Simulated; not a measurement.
CuO:

```xyz
4
Lattice="2.8795 0.0000 0.0000 0.0391 2.8793 0.0000 0.0175 0.0172 5.1763" Properties=species:S:1:pos:R:3 pbc="T T T"
Cu    0.0195    1.4396    0.0000
Cu    1.4485    0.0086    2.5882
O     2.8881    0.0177    3.8817
O     0.0479    2.8788    1.2947
```

The cell comes from a database or a generator and needn't be the stable form of this composition.

Program: an electronic-structure code. Alike in all runs: task band structure; potentials or basis built-in PAW; no spin polarisation; cell as given; k mesh 9 × 9 × 5; cutoff (eV) 420; smearing fermi-dirac 0.05 eV.

Question: Order these runs on this cell by their pressure, lowest first.
A. level LDA
B. level LDA+U; U Cu d U = 4.5 eV; hubbard projectors ortho-atomic (the default); double counting fll (the default)
C. level PBEsol

Answer: A (-8.5 GPa), B (-6.1 GPa), C (-2.0 GPa).

Caveats: the run has no spin polarisation; the PAW data sets come from PBE, with cores solved anew for the run's functional, which leaves a small shift of forces and pressure; U without spin polarisation on a metal has little footing (some runs).

Not every run made on this cell is shown here.

Timing: 3 timed runs behind this (inputs of 4 atoms) needed 11 to 16 s of wall time each, on 1 to 2 threads of Arm Neoverse V2 or Intel Xeon at 2.3 GHz. The hosts were shared with other jobs. The program was a development build.
